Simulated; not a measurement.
# CsI (Pm-3m): notebook, part 2 of 2

The steps go on from the part before.

### Step 5. Born charges and dielectric tensor, LDA

input.yaml

```yaml
crystal:
  lattice:
    - [4.5667, 0.0, 0.0]
    - [0.0, 4.5667, 0.0]
    - [0.0, 0.0, 4.5667]
  atoms:
    - { symbol: Cs, position: [0.0, 0.0, 0.0] }
    - { symbol: I, position: [0.5, 0.5, 0.5] }
hamiltonian:
  xc: lda
  pseudopotentials: { kind: paw }
kpoints:
  mp_grid: { grid: [6, 6, 6] }
scf:
  occupations: { method: fixed }
output:
  eigenvalues: true
dielectric:
  method: response
```

Potentials or basis: built-in PAW.

Command:

```
$ dft run input.yaml --threads 2 --pin off --max-ram 5632MiB --backend cpu --events-out ev --progress --plain --runs-dir out
```

Log:

```text
Warning: RAYON_NUM_THREADS=2 ignored (pool sized by the plan → 2); use --threads N
Engine: dft, x86_64-unknown-linux-gnu
Pseudopotentials: kind: paw
Pseudopotential: Cs, paw, valence charge 9, recommended cutoff 420 eV (normal), Cs.paw
Pseudopotential: I, paw, valence charge 17, recommended cutoff 420 eV (normal), I.paw
Functional definition: SPW92
  exchange = slater_x
  correlation = pw_c
Crystal: 2 atoms, lattice volume = 95.237 Å³
Basis set: ecut = 420 eV, 1863 PW (Γ), exchange–correlation on 64×64×64 points (8 copies of the dense FFT grid, shifted against one another)
Bands: 17, of which v1, the nominal top of the filled ones, is band 13 counted from 1 (12 counted from 0)
Symmetry: 48 space group operations
k-points: 40 of 216 (irreducible under 8 space group operations, time reversal used)
Non-local potential: Cs, projectors of the file, l = 0: 3, l = 1: 2, l = 2: 2, l = 3: 2
Non-local potential: I, projectors of the file, l = 0: 2, l = 1: 2, l = 2: 2, l = 3: 2
PAW form: soft (Blöchl's): semilocal exchange-correlation on the pseudo side does not see the compensation charge
PAW frozen core: Cs, regenerated for the run's functional, and the local potential with it (the file was generated under x = pbe(κ = 0.804, μ = 0.2195149727645171), c = pbe(β = 0.06672455060314922))
PAW frozen core: I, regenerated for the run's functional, and the local potential with it (the file was generated under x = pbe(κ = 0.804, μ = 0.2195149727645171), c = pbe(β = 0.06672455060314922))
PAW one-centre angular grid: Cs, 194 points (default); XC on 64 Gauss nodes
PAW one-centre angular grid: I, 590 points (default); XC on 64 Gauss nodes
Initial density: superposition of atomic densities (neutral atoms: chi_scale 0, normalization atom), corrected by the library's trained network
Initial wavefunctions: pseudopotential atomic-orbital guess
Functional: x = slater, c = lda
SCF iter   1: F=—  HF=-12863.856332 eV  |F-HF|=—  |Δ(HF+E_count)|=         —  Δρ=3.61e-3  dr2=7.30e-3  ethr=1.77e-3  ⟨swp⟩=6.0  Hψ=3247  notcnv=0  defer=71
preconditioner: auto → Resta (q_TF=auto, 2.197 Å⁻¹)  ε∞=2.8  [insulator: Δε(μ)=3.503 eV  Ē_g=10.673 eV  n_scr=18 (ndim 8)  ℏωp=14.2 eV  f_vac=0.025  ε∞_Penn≈2.8]
SCF iter   2: F=—  HF=-12863.855259 eV  |F-HF|=—  |Δ(HF+E_count)|=   1.07e-3  Δρ=1.94e-3  dr2=2.13e-3  ethr=2.81e-5  ⟨swp⟩=3.0  Hψ=1359  notcnv=0  defer=74
SCF iter   3: F=—  HF=-12863.855243 eV  |F-HF|=—  |Δ(HF+E_count)|=   1.59e-5  Δρ=2.17e-4  dr2=7.31e-5  ethr=8.19e-6  ⟨swp⟩=2.1  Hψ=814  notcnv=0  defer=74
SCF iter   4: F=—  HF=-12863.855258 eV  |F-HF|=—  |Δ(HF+E_count)|=   1.54e-5  Δρ=6.38e-5  dr2=4.28e-6  ethr=2.81e-7  ⟨swp⟩=2.0  Hψ=895  notcnv=0  defer=72
SCF iter   5: F=—  HF=-12863.855259 eV  |F-HF|=—  |Δ(HF+E_count)|=   1.40e-6  Δρ=1.08e-5  dr2=9.82e-8  ethr=1.65e-8  ⟨swp⟩=2.3  Hψ=1183  notcnv=0  defer=67
SCF iter   6: F=—  HF=-12863.855260 eV  |F-HF|=—  |Δ(HF+E_count)|=   7.19e-8  Δρ=2.33e-6  dr2=5.29e-9  ethr=3.78e-10  ⟨swp⟩=2.6  Hψ=1246  notcnv=0  defer=63
SCF iter   7: F=—  HF=-12863.855260 eV  |F-HF|=—  |Δ(HF+E_count)|=   3.80e-9  Δρ=3.40e-7  dr2=1.46e-10  ethr=2.04e-11  ⟨swp⟩=2.4  Hψ=1128  notcnv=0  defer=63
SCF iter   8: F=-12863.855260 eV  HF=-12863.855260 eV  |F-HF|=1.82e-12  |Δ(HF+E_count)|=  5.46e-11  Δρ=3.67e-8  dr2=1.60e-12  ethr=1.00e-12  ⟨swp⟩=7.2  Hψ=3075  notcnv=0
SCF 1 converged in 8 iterations: F = -12863.855260 eV  dr2 = 1.60e-12
DFPT response loops at Γ: preconditioner auto → none (the input reference at scf.mixing.eps_inf says where Resta's filter doesn't serve); β = 0.50; Broyden in place of MSR1
── the response to a field inside a basis, on 6×6×6 k-points: an SCF that follows is theirs, and a resumed run solves both again ──
Bands: 14, of which v1, the nominal top of the filled ones, is band 13 counted from 1 (12 counted from 0)
k-points: 10 of 216
Initial density: handed on by an earlier stage of this run
Initial wavefunctions: pseudopotential atomic-orbital guess (no wavefunctions were taken with the density)
Eigensolver: Dense (10 Hₖ)
SCF iter   1: F=—  HF=-12863.854339 eV  |F-HF|=—  |Δ(HF+E_count)|=         —  Δρ=4.88e-5  dr2=4.99e-7  ethr=1.00e-1
preconditioner: auto → Resta (q_TF=auto, 2.197 Å⁻¹)  ε∞=3.1  [insulator: Δε(μ)=4.158 eV  Ē_g=9.811 eV  n_scr=18 (ndim 8)  ℏωp=14.2 eV  f_vac=0.011  ε∞_Penn≈3.1]
SCF iter   2: F=—  HF=-12863.854339 eV  |F-HF|=—  |Δ(HF+E_count)|=   5.74e-8  Δρ=2.44e-5  dr2=1.26e-7  ethr=1.92e-9
SCF iter   3: F=-12863.854339 eV  HF=-12863.854339 eV  |F-HF|=1.96e-9  |Δ(HF+E_count)|=   5.32e-8  Δρ=4.36e-6  dr2=8.35e-9  ethr=4.86e-10
SCF 1 converged in 3 iterations: F = -12863.854339 eV  dr2 = 8.35e-9
DFPT response loops at Γ: mixed as the last ones told, above
SCF converged after 8 iterations
Free energy (F): -12863.855260 eV
Harris-Foulkes:  -12863.855260 eV  (|F-HF|=1.82e-12)
Internal energy: -12863.855260 eV  (E = F + TS)
E sigma→0 (E₀):  -12863.855260 eV
Fermi energy:    3.698263 eV
--- Per-component energies (eV) ---
  E_band       = -441.602585
  E_kinetic    = 332.402260
  E_local      = -2455.771794  (includes V_loc(G=0)·N_el)
  E_nonlocal   = -52.723434
  E_hartree    = 1217.125549
  E_xc         = -300.509322
  E_vxc        = -255.830755  (∫ρ·V_xc dr)
  E_paw        = -9563.440257  (= ΣΔE_a)
  E_vpaw       = -443.930012  (= ΣTr[D̂ρ^β])
  E_aug_tail   = 0.000077  (compensation charges beyond the density's cutoff)
  E_ewald      = -2041.990108
  E_core_change = 1.051771  (= ΣΔE_core)
  E_smearing   = -0.000000  (= −TS)
  E_closure    = -0.000000  (closes the sum)
  Σ components = -12863.855260   (vs F -12863.855260, Δ=0.00e0)
--- Band table (eV; the first three rows and the last of 40) ---
  k-point 0: bands = ["-39.1692", "-39.1692", "-39.1692", "-39.1677", "-39.1677", "-16.6957", "-7.0626", "-3.3240", "-3.3240", "-3.3240", "3.6107", "3.6107", "3.6107", "7.2283", "7.6885", "7.6885", "11.4179"]
  k-point 1: bands = ["-39.1692", "-39.1692", "-39.1692", "-39.1677", "-39.1677", "-16.6893", "-7.0641", "-3.3695", "-3.3074", "-3.3074", "3.1114", "3.5724", "3.5724", "7.8343", "7.8529", "8.2997", "11.3057"]
  k-point 2: bands = ["-39.1692", "-39.1692", "-39.1692", "-39.1677", "-39.1676", "-16.6766", "-7.0694", "-3.4477", "-3.2736", "-3.2736", "2.3788", "3.4930", "3.4930", "8.3054", "9.0393", "9.6001", "11.0169"]
  k-point 39: bands = ["-39.1693", "-39.1693", "-39.1693", "-39.1674", "-39.1674", "-16.6258", "-6.7896", "-3.5906", "-3.5906", "-3.5906", "2.3588", "2.3588", "2.3588", "10.6712", "10.6712", "10.6712", "11.4482"]
--- Dielectric response (ions clamped): 3 representative field directions + reference, inside a basis on a mesh of 216 k-points (Σ response iterations 15) ---
  ε∞ (high-frequency dielectric tensor):
        3.422362    -0.000000     0.000000
       -0.000000     3.422362     0.000000
        0.000000     0.000000     3.422362
  Born effective charges Z* (e; rows j = field, columns β = displacement):
    site 0:
         1.31865    0.00000    0.00000
        -0.00000    1.31865    0.00000
        -0.00000    0.00000    1.31865
    site 1:
        -1.31865   -0.00000    0.00000
         0.00000   -1.31865   -0.00000
         0.00000    0.00000   -1.31865
  Z* charge neutrality: 3.692e-3 e pre-enforcement
  solved inside a basis spanned on kpoints, on 6×6×6 k-points, its susceptibility summed on 10×10×10: ε∞ is read to err by 8.5e-3, Z* by 2.0e-2 e (field_mesh: kpoints solves on kpoints); Z* is corrected for what the basis lacks
```

It took 29 s on 2 threads of Intel Xeon at 2.50GHz (Skylake/Cascade Lake), shared host; peak memory 0.59 GiB.

What came out:

| Property | Result |
| --- | --- |
| Free energy | -12863.8553 eV |
| Band gap on the k mesh | 3.53 eV, indirect (least direct gap 3.62 eV) |
| Electronic dielectric tensor (diagonal) | 3.42 |
| Born charges (mean of the diagonal) | Cs +1.32; I -1.32 e |

Electronic dielectric tensor:
```
3.42 0.00 0.00
0.00 3.42 0.00
0.00 0.00 3.42
```

Born effective charge tensors (e):
atom 1, Cs
```
1.32 0.00 0.00
0.00 1.32 0.00
0.00 0.00 1.32
```
atom 2, I
```
-1.32  0.00  0.00
 0.00 -1.32  0.00
 0.00  0.00 -1.32
```

Caveat: spin-orbit coupling is left out, which moves the levels of the heavy elements; the PAW data sets come from PBE, with cores solved anew for the run's functional, which leaves a small shift of forces and pressure.

### Step 6. Summary

| task | level | spin | k mesh | cutoff (eV) | smearing | points for each segment of the path | atoms under strain | gap on the mesh (eV) | pressure (GPa) |
| --- | --- | --- | --- | --- | --- | --- | --- | --- | --- |
| band structure | r2SCAN | off | 6 × 6 × 6 | 500 | fermi-dirac 0.05 eV | 14 | - | 4.62 | 0.4 |
| band structure | r2SCAN | SOC, no magnetisation | 5 × 5 × 5 | 500 | fermi-dirac 0.05 eV | 14 | - | 4.38 | 0.4 |
| elastic constants | PBEsol | off | 5 × 5 × 5 | 420 | fixed | - | relaxed | 3.76 | -0.5 |
| Born charges and dielectric tensor | LDA | off | 6 × 6 × 6 | 420 | fixed | - | - | 3.53 | - |

Alike in all rows: potentials or basis built-in PAW; cell as given.

On the cell as given the gap runs from 3.53 eV (LDA) to 4.62 eV (r2SCAN); the meshes differ, which moves gaps too. The pressure there spans -0.5 GPa (PBEsol) to 0.4 GPa (r2SCAN); a positive pressure means that this level wants a larger cell, a negative one a smaller.

Caveats: the PAW data sets come from PBE, with cores solved anew for the run's functional, which leaves a small shift of forces and pressure; spin-orbit coupling is left out, which moves the levels of the heavy elements (some runs); odd divisions of the mesh miss points on the zone boundary, where band edges often lie, so the gap on the mesh can be too wide (some runs).

Absolute energies hang on the potentials; compare differences alone.
